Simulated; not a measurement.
From a trial cell to the properties of ZrSiS (PbFCl-type structure)

**The experiment.** The Crystallography Open Database holds a cell as deposited of tetragonal ZrSiS (space group P4/nmm), temperature not stated (1964): a, c = 3.544, 8.055 Å, 16.86 Å³/atom.

From “Probing lattice dynamics and electron-phonon coupling in topological nodal-line semimetal ZrSiS”, 2017, arxiv:1712.08568, for a bulk crystal of ZrSiS: bulk modulus 141 ± 4.5 GPa.

Method: HSE06, scalar-relativistic; no spin polarisation; PAW, 420 eV, Γ-centred 6×6×4 mesh, 0.05 eV Gaussian smearing; PAW files: the program's generated set soft_2.

The start was a prototype's sites filled with these elements; the Crystallography Open Database holds the compound in this structure.

The start, 2 % over the database's volume:

```
Zr Si S
1.0
     3.87673    0.00000    0.00000
     0.00000    3.87673    0.00000
     0.00000    0.00000    6.83474
Zr Si S
2 2 2
Direct
  0.50000 0.00000 0.20580
  0.00000 0.50000 0.79420
  0.00000 0.00000 0.00000
  0.50000 0.50000 0.00000
  0.50000 0.00000 0.64970
  0.00000 0.50000 0.35030
```

The runs in order:

| run | level | k-mesh | kind | V (Å³/atom) | P (GPa) | E − E(final) (meV/atom) | gap on the mesh (eV) |
| --- | --- | --- | --- | --- | --- | --- | --- |
| 1 | PBE | 6×6×4 | cell and atoms relaxed | 17.14 | -0.1 | – | metal |
| 2 | HSE06 | 6×6×4 | fixed cell | 17.14 | -2.4 | 2.3 | metal |
| 3 | HSE06 | 6×6×4 | shape and atoms relaxed, volume fixed | 16.87 | -0.3 | 0.0 | metal |

The volume is at zero pressure for this level.

The final structure (symmetry read at 0.01 Å). The structure is tetragonal, space group P4/nmm (No. 129). Conventional cell: a = 3.546 Å, b = 3.546 Å, c = 8.050 Å, α = 90.00°, β = 90.00°, γ = 90.00°. Zr (site symmetry 4mm) has 5 S at 2.65 to 2.83 Å and 4 Si at 2.81 Å as nearest neighbours. Si (site symmetry -4m2) has 4 Si at 2.51 Å and 4 Zr at 2.81 Å as nearest neighbours. S (site symmetry 4mm) is surrounded by 5 Zr at 2.65 to 2.83 Å. (Shells end 15 % past the nearest neighbour.)

At the final geometry the gap, band path included, is zero (metallic). The equation of state gives B0 = 139 GPa and B0′ = 5.0. The runs in the table took roughly 20 core-minutes.

**Against experiment.** HSE06 gives 3.546, 8.050 Å and 16.87 Å³/atom, +0.0 % in volume (+0.0 % in length) from the database's cell. Agreement this close is partly luck: the calculation is for a static lattice, the crystal has zero-point motion and thermal expansion. Measured bulk modulus of ZrSiS: 141 GPa (“Probing lattice dynamics and electron-phonon coupling in topological nodal-line semimetal ZrSiS”, 2017, arxiv:1712.08568). This calculation gives 139 GPa (-1.6 %).

Pressures of hybrids are less tightly converged. For a metal under a hybrid functional this mesh is coarse.

Hardware for the timed runs behind this: 8 threads of Intel Xeon Platinum 8488C (Sapphire Rapids). The hosts were shared, and the program was a development build.
